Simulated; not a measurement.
**AlSeBr7: gradients before and after relaxing the atoms**

Start: an entry of the Crystallography Open Database (COD).

Space group Pc (No. 7); a = 6.7070, b = 6.6390, c = 14.2800 Å, β = 101.21°.

| site | Wyckoff | site symmetry | x | y | z |
| --- | --- | --- | --- | --- | --- |
| Al | 2a | 1 | 0.6997 | 0.9936 | 0.8347 |
| Se | 2a | 1 | 0.0000 | 0.5773 | 0.0000 |
| Br5 | 2a | 1 | 0.2585 | 0.3873 | 0.9615 |
| Br7 | 2a | 1 | 0.4872 | 0.8491 | 0.7086 |
| Br9 | 2a | 1 | 0.6719 | 0.3399 | 0.8259 |
| Br11 | 2a | 1 | 0.8782 | 0.3737 | 0.1055 |
| Br13 | 2a | 1 | 0.6214 | 0.8865 | 0.9763 |
| Br15 | 2a | 1 | 0.1892 | 0.8001 | 0.1057 |
| Br17 | 2a | 1 | 0.0292 | 0.8962 | 0.8319 |

One atom of each set is listed.

Method: Kohn–Sham DFT, PBE, plane waves and PAW, scalar-relativistic, 420 eV cutoff, Γ-centred 4×4×2 k-points, Fermi–Dirac smearing 0.02 eV.

The largest force at the start is 1.0 eV/Å. Relaxing the ions at fixed cell moves them by 0.174 Å at most (atom 16, Br) and 0.103 Å rms.

| site | moved (Å) | first shell before | first shell after | V_zz before (10²¹ V/m²) | η before |
| --- | --- | --- | --- | --- | --- |
| Al | 0.058 | 4 Br at 2.28–2.31 Å | 4 Br at 2.31–2.33 Å | -0.33 | 0.43 |
| Se | 0.135 | 3 Br at 2.29–2.31 Å | 3 Br at 2.36–2.38 Å | -18.86 | 0.17 |
| Br5 | 0.137 | 1 Se at 2.30 Å | 1 Se at 2.37 Å | 77.6 | 0.02 |
| Br7 | 0.065 | 1 Al at 2.28 Å | 1 Al at 2.33 Å | 24.4 | 0.52 |
| Br9 | 0.074 | 1 Al at 2.31 Å | 1 Al at 2.31 Å | 25.9 | 0.25 |
| Br11 | 0.086 | 1 Se at 2.29 Å | 1 Se at 2.36 Å | 78.1 | 0.05 |
| Br13 | 0.089 | 1 Al at 2.30 Å | 1 Al at 2.33 Å | 23.6 | 0.76 |
| Br15 | 0.174 | 1 Se at 2.31 Å | 1 Se at 2.38 Å | 82.8 | 0.01 |
| Br17 | 0.025 | 1 Al at 2.31 Å | 1 Al at 2.33 Å | 23.5 | 0.63 |

Task: What are V_zz and η after the relaxation?

Result: 

```json
{"site": "Al", "V_zz after": "-0.43", "η after": "0.91", "change of V_zz": "–"}
{"site": "Se", "V_zz after": "-17.13", "η after": "0.29", "change of V_zz": "+1.73"}
{"site": "Br5", "V_zz after": "76.8", "η after": "0.02", "change of V_zz": "-0.88"}
{"site": "Br7", "V_zz after": "25.4", "η after": "0.72", "change of V_zz": "+1.00"}
{"site": "Br9", "V_zz after": "27.9", "η after": "0.16", "change of V_zz": "+2.03"}
{"site": "Br11", "V_zz after": "77.9", "η after": "0.04", "change of V_zz": "-0.15"}
{"site": "Br13", "V_zz after": "23.5", "η after": "1.00", "change of V_zz": "-0.09"}
{"site": "Br15", "V_zz after": "86.6", "η after": "0.00", "change of V_zz": "+3.78"}
{"site": "Br17", "V_zz after": "23.4", "η after": "0.81", "change of V_zz": "-0.10"}
```

The largest change of V_zz along a kept axis is on Br15, from 82.8 to 86.6. In per cent, |V_zz| changes by -9 on Se, -1 to +8 on Br (all sites that start above 0.5). Where |V_zz| stays above 0.1 and the axes keep their order, η moves most on Br13, from 0.76 to 1.00. On Al the largest principal value lies along another axis in the second run, so the two V_zz can't be compared directly.

Cost: of two timed runs behind this (inputs of 18 atoms), the shorter needed 1.9 min of wall time and the longer 7 min, on one thread of Arm Neoverse V2. Launch command: `dft run input.yaml --threads 1 --pin off --max-ram 3072MiB --backend cpu --events-out ev --progress --plain --runs-dir out`. The hosts were shared with other jobs. The program was a development build.
